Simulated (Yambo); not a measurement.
# BiSe (Fm-3m) in Yambo: notebook, part 2 of 2

Yambo 5.3.0. Earlier steps stand in the parts before.

**3. G0W0 quasiparticle levels, PBEsol, non-collinear spin, zero start, spin-orbit coupling**

g0w06.in

```
gw0
dyson
el_el_corr
rim_cut
HF_and_locXC
ppa
em1d
RandQpts= 1000000
RandGvec= 50 RL
EXXRLvcs= 86 Ry
VXCRLvcs= 86 Ry
Chimod= "HARTREE"
% BndsRnXp
 1 | 231 |
%
NGsBlkXp= 5 Ry
% LongDrXp
 1 | 1 | 1 |
%
PPAPntXp= 27.21138 eV
% GbndRnge
 1 | 231 |
%
GTermKind= "BG"
DysSolver= "n"
ExtendOut
% QPkrange
 1 | 1 | 29 | 36 |
 8 | 8 | 29 | 36 |
%
```

scf.in

```
&CONTROL
  calculation = 'scf'
  prefix = 'pwscf'
  outdir = './tmp'
  pseudo_dir = './pseudo'
/
&SYSTEM
  ibrav = 0
  nat = 2
  ntyp = 2
  ecutwfc = 86
  nbnd = 46
  occupations = 'smearing'
  smearing = 'fd'
  degauss = 0.00367493
  noncolin = .true.
  lspinorb = .true.
  force_symmorphic = .true.
/
&ELECTRONS
  conv_thr = 4d-10
  electron_maxstep = 120
  mixing_beta = 0.5
/
ATOMIC_SPECIES
Bi   208.9804 Bi.upf
Se    78.9710 Se.upf
CELL_PARAMETERS angstrom
   0.0000000000    2.9950000000    2.9950000000
   2.9950000000    0.0000000000    2.9950000000
   2.9950000000    2.9950000000    0.0000000000
ATOMIC_POSITIONS crystal
Bi     0.0000000000    0.0000000000    0.0000000000
Se     0.5000000000    0.5000000000    0.5000000000
K_POINTS automatic
8 8 8 0 0 0
```

nscf.in

```
&CONTROL
  calculation = 'nscf'
  prefix = 'pwscf'
  outdir = './tmp'
  pseudo_dir = './pseudo'
/
&SYSTEM
  ibrav = 0
  nat = 2
  ntyp = 2
  ecutwfc = 86
  nbnd = 231
  occupations = 'smearing'
  smearing = 'fd'
  degauss = 0.00367493
  noncolin = .true.
  lspinorb = .true.
  force_symmorphic = .true.
/
&ELECTRONS
  conv_thr = 1d-08
  diago_full_acc = .true.
  diago_thr_init = 1d-06
/
ATOMIC_SPECIES
Bi   208.9804 Bi.upf
Se    78.9710 Se.upf
CELL_PARAMETERS angstrom
   0.0000000000    2.9950000000    2.9950000000
   2.9950000000    0.0000000000    2.9950000000
   2.9950000000    2.9950000000    0.0000000000
ATOMIC_POSITIONS crystal
Bi     0.0000000000    0.0000000000    0.0000000000
Se     0.5000000000    0.5000000000    0.5000000000
K_POINTS automatic
4 4 4 0 0 0
```

Potentials or basis: PseudoDojo 0.4 FR PBEsol standard.

Launch:

```
$ OMP_NUM_THREADS=1 pw.x -in scf.in > scf.out
$ OMP_NUM_THREADS=1 pw.x -in nscf.in > nscf.out
$ cd tmp/pwscf.save; p2y; mv SAVE ../..; cd ../..
$ OMP_NUM_THREADS=1 yambo
$ mkdir -p g0w06; ln -s $PWD/g0w00/ndb.pp* g0w06/
$ mkdir -p g0w06; ln -s $PWD/g0w00/ndb.RIM g0w06/
$ OMP_NUM_THREADS=1 yambo -F g0w06.in -J g0w06 -C g0w06_out
```

Yambo's report:

```text
[... sections 02.01 to 02.04 as in the set-up run ...]

  [02.05] Energies & Occupations
  ==============================

  [X] === General ===
  [X] Electronic Temperature                        :  0.258693E-1   300.200    [eV K]
  [X] Bosonic    Temperature                        :  0.258606E-1   300.100    [eV K]
  [X] Finite Temperature mode                       : yes
  [X] El. density                                   :  0.57695E+24 [cm-3]
  [X] Fermi Level                                   :  11.16153 [eV]

  [X] === Gaps and Widths ===
  [X] Conduction Band Min                           :  11.16153 [eV]
  [X] Valence Band Max                              :  11.16153 [eV]
  [X] Filled Bands                                  :  30
  [X] Metallic Bands                                :   31   34
  [X] Empty Bands                                   :   35  231

  [X] === Metallic Characters ===
  [X] N of el / N of met el                         :  31.00000   1.16702
  [X] Average metallic occ.                         :  0.145877

  [WARNING] [X] Metallic system

 [03] Transferred momenta grid and indexing
 ==========================================

 IBZ Q-points                                      :   8
 BZ  Q-points                                      :   64

 K/Q-points units:
 rlu = crystal or reduced units; cc = cartesian coordinates; iku = interal k-units

 Q [1]          [rlu]:  0.000000  0.000000  0.000000
 Q [2]          [rlu]:  0.68966E-17  0.68966E-17  0.25000
 Q [3]          [rlu]: -0.13793E-16 -0.13793E-16 -0.50000
 Q [4]          [rlu]: -0.11240E-17  0.25000      0.25000
 Q [5]          [rlu]: -0.42271E-17  0.25000      0.50000
 Q [6]          [rlu]: -0.13793E-16  0.25000     -0.25000
 Q [7]          [rlu]:  0.22481E-17 -0.50000     -0.50000
 Q [8]          [rlu]:  0.250000 -0.500000 -0.250000

[... 182 lines left out ...]
   B=31 Eo=  1.37 E=  0.38 E-Eo= -0.99 Re(Z)=0.75 Im(Z)= -0.03100 nlXC=-12.43189 lXC=-13.06985 So= -1.94992
   B=32 Eo=  1.37 E=  0.38 E-Eo= -0.99 Re(Z)=0.75 Im(Z)= -0.03100 nlXC=-12.43189 lXC=-13.06985 So= -1.94992
   B=33 Eo=  3.88 E=  2.82 E-Eo= -1.06 Re(Z)=0.73 Im(Z)= -0.09386 nlXC= -8.31828 lXC=-11.83921 So= -4.96614
   B=34 Eo=  3.88 E=  2.85 E-Eo= -1.03 Re(Z)=0.71 Im(Z)= -0.12124 nlXC= -8.31828 lXC=-11.83921 So= -4.96184
   B=35 Eo=  3.88 E=  2.82 E-Eo= -1.06 Re(Z)=0.74 Im(Z)= -0.08860 nlXC= -8.31828 lXC=-11.83921 So= -4.96147
   B=36 Eo=  3.88 E=  2.85 E-Eo= -1.03 Re(Z)=0.72 Im(Z)= -0.11148 nlXC= -8.31828 lXC=-11.83921 So= -4.95170

  QP [eV] @ K [8] (iku): -0.500000  0.250000  0.000000
   B=29 Eo= -1.75 E= -2.44 E-Eo= -0.70 Re(Z)=0.73 Im(Z)= 0.716866E-2 nlXC= -16.3565 lXC= -13.6515 So=  1.74774
   B=30 Eo= -1.75 E= -2.44 E-Eo= -0.70 Re(Z)=0.73 Im(Z)= 0.716859E-2 nlXC= -16.3565 lXC= -13.6515 So=  1.74775
   B=31 Eo= -0.02 E= -0.97 E-Eo= -0.95 Re(Z)=0.77 Im(Z)=-0.283234E-2 nlXC= -11.8307 lXC= -11.7640 So= -1.16168
   B=32 Eo= -0.02 E= -0.97 E-Eo= -0.95 Re(Z)=0.77 Im(Z)=-0.283233E-2 nlXC= -11.8307 lXC= -11.7640 So= -1.16168
   B=33 Eo=  3.96 E=  2.96 E-Eo= -1.00 Re(Z)=0.82 Im(Z)= -0.02257 nlXC= -9.50515 lXC=-12.86193 So= -4.57230
   B=34 Eo=  3.96 E=  2.96 E-Eo= -1.00 Re(Z)=0.82 Im(Z)= -0.02257 nlXC= -9.50515 lXC=-12.86193 So= -4.57231
   B=35 Eo=  4.21 E=  3.37 E-Eo= -0.84 Re(Z)=0.79 Im(Z)=  0.07461 nlXC= -8.04310 lXC=-11.75380 So= -4.77851
   B=36 Eo=  4.21 E=  3.37 E-Eo= -0.84 Re(Z)=0.79 Im(Z)=  0.07461 nlXC= -8.04310 lXC=-11.75380 So= -4.77852

  [WR./g0w06//ndb.QP]-------------------------------------------------------------
   Lattice constants                                :  5.659730  5.659730  5.659730
   Coulomb cutoff potential                         : none
   Electronic Temperature                           :  300.2000 [K]
   Bosonic    Temperature                           :  300.1000 [K]
   Green`s function   energies                      : Perdew, Burke & Ernzerhof SOL(X)+Perdew, Burke & Ernzerhof SOL(C)
   wavefunctions                                    : Perdew, Burke & Ernzerhof SOL(X)+Perdew, Burke & Ernzerhof SOL(C)
   PPA    diel. fun.  energies                      : Perdew, Burke & Ernzerhof SOL(X)+Perdew, Burke & Ernzerhof SOL(C)
   wavefunctions                                    : Perdew, Burke & Ernzerhof SOL(X)+Perdew, Burke & Ernzerhof SOL(C)
   QP tot states                                    :  16
   GW solver                                        : Newton
   GW approximation                                 : PPA
   PPA imaginary Energy                             :  27.21138 ev
   RIM G`s                                          :   51
   RIM random pts                                   :  1000000
   dS/dw steps                                      :  2
   dS/dw step                                       :  0.100000 ev
   X G`s                                            :   89 used
   X G`s                                            :   89 disk
   X bands                                          :    1  231
   X poles                                          :  100.0000 o/o
   X e/h E range                                    : -1.000000 -1.000000 ev
   X Hxc Kernel                                     : HARTREE
   X BZ energy Double Grid                          : no
   X Optical Averaged directions                    : none
   Sc/G bands                                       :    1  231
   Sc/G damping                                     :  0.100000 ev
   Sc bands terminator                              : yes
   Sc terminator kind                               : BG
   Sc Terminator pole                               :  40.81708
   Sx RL components                                 :   4957

   QP @ state[ 1 ] K range                          :  1  1
   QP @ state[ 1 ] b range                          :   29   36
   QP @ state[ 2 ] K range                          :   8   8
   QP @ state[ 2 ] b range                          :   29   36
   GF energies kind                                 : Perdew, Burke & Ernzerhof SOL(X)+Perdew, Burke & Ernzerhof SOL(C)
   GF WF`s kind                                     : Perdew, Burke & Ernzerhof SOL(X)+Perdew, Burke & Ernzerhof SOL(C)
   Xs energies kind                                 : Perdew, Burke & Ernzerhof SOL(X)+Perdew, Burke & Ernzerhof SOL(C)
   Xs WF`s kind                                     : Perdew, Burke & Ernzerhof SOL(X)+Perdew, Burke & Ernzerhof SOL(C)
```

Results:

```
Band gap on the k mesh, mean-field level : none (metal or under the smearing width)
```

Quasiparticle terms (eV):
```tsv
k point	band	Kohn-Sham level	Vxc	Σx	Σc	Z	result
(0.000, 0.000, 0.000)	29	-2.61	-12.93	-16.34	2.23	0.73	-3.48
(0.000, 0.000, 0.000)	30	-2.61	-12.93	-16.34	2.23	0.74	-3.48
(0.000, 0.000, 0.000)	31	1.37	-13.07	-12.43	-1.95	0.75	0.38
(0.000, 0.000, 0.000)	32	1.37	-13.07	-12.43	-1.95	0.75	0.38
(0.000, 0.000, 0.000)	33	3.88	-11.84	-8.32	-4.97	0.73	2.82
(0.000, 0.000, 0.000)	34	3.88	-11.84	-8.32	-4.96	0.71	2.85
(0.000, 0.000, 0.000)	35	3.88	-11.84	-8.32	-4.96	0.74	2.82
(0.000, 0.000, 0.000)	36	3.88	-11.84	-8.32	-4.95	0.72	2.85
(0.250, -0.500, -0.250)	29	-1.75	-13.65	-16.36	1.75	0.73	-2.44
(0.250, -0.500, -0.250)	30	-1.75	-13.65	-16.36	1.75	0.73	-2.44
(0.250, -0.500, -0.250)	31	-0.02	-11.76	-11.83	-1.16	0.77	-0.97
(0.250, -0.500, -0.250)	32	-0.02	-11.76	-11.83	-1.16	0.77	-0.97
(0.250, -0.500, -0.250)	33	3.96	-12.86	-9.51	-4.57	0.82	2.96
(0.250, -0.500, -0.250)	34	3.96	-12.86	-9.51	-4.57	0.82	2.96
(0.250, -0.500, -0.250)	35	4.21	-11.75	-8.04	-4.78	0.79	3.37
(0.250, -0.500, -0.250)	36	4.21	-11.75	-8.04	-4.78	0.79	3.37
```

Caveat: the k mesh is coarse (spacing up to 0.45 Å⁻¹), so the values aren't converged; the potentials hold a filled d shell without the s and p states of that shell, which can shift GW gaps by tenths of an eV, either way; the plasmon-pole model is rough for a metal; the ground state has no gap, which makes the many-body step unreliable; this version prints the column dSc/dw multiplied by 27.2; the terminator is approximate in this version, by hundredths of an eV.

Timing: the Yambo run behind this (2 atoms in its input) took 2.1 min (wall time) on one thread of AMD EPYC 9R45 (Zen 5). The host was shared, so the time is rough. The ground-state run before it isn't counted.
